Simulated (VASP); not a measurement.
**ThTe in VASP: convergence with k mesh**

Crystal: ThTe.

```
Th Te
1.0
     3.83800    0.00000    0.00000
     0.00000    3.83800    0.00000
     0.00000    0.00000    3.83800
Th Te
1 1
Direct
  0.50000 0.50000 0.50000
  0.00000 0.00000 0.00000
```

| Property | Result |
| --- | --- |
| Program | VASP 6.6.1 |
| Task | single point |
| Functional | LDA |
| Potentials or basis | VASP PAW LDA potentials, release 64 (Th, Te) |
| Cutoff | 520 eV |
| k mesh | 2 × 2 × 2 |
| Occupations | gaussian, width 0.02 eV |
| Spin | no spin polarisation |

These are the settings of the first run; the series varies k mesh, with any setting tied to it.

Hardware: 1 thread of AMD EPYC 9R45 (Zen 5), on a shared host.

| k mesh | energy less the tightest run, at zero smearing (meV/atom) | pressure (GPa) | SCF cycles | CPU time (s) | peak memory (GiB) |
| --- | --- | --- | --- | --- | --- |
| 2 × 2 × 2 | -226.44 | -5.94 | 27 | 5.9 | 0.12 |
| 3 × 3 × 3 | 112.35 | -2.19 | 42 | 9.6 | 0.12 |
| 4 × 4 × 4 | 92.95 | -2.83 | 29 | 12 | 0.12 |
| 5 × 5 × 5 | 22.33 | -3.85 | 32 | 14 | 0.13 |
| 6 × 6 × 6 | -30.19 | -4.35 | 34 | 26 | 0.13 |
| 8 × 8 × 8 | 6.61 | -3.71 | 36 | 47 | 0.15 |
| 10 × 10 × 10 | -7.38 | -4.18 | 31 | 60 | 0.17 |
| 11 × 11 × 11 | 0.00 | -3.98 | 40 | 79 | 0.17 |

Not settled before the last step: the energy (to 1 meV/atom), the pressure (to 0.1 GPa). Meshes of other sizes hit other points, so gaps and Fermi surfaces needn't settle smoothly. The tightest run that finished is the yardstick and may itself not be fully converged.

Caveat, for the tightest run too: spin-orbit coupling is left out, which moves the levels of the heavy elements.
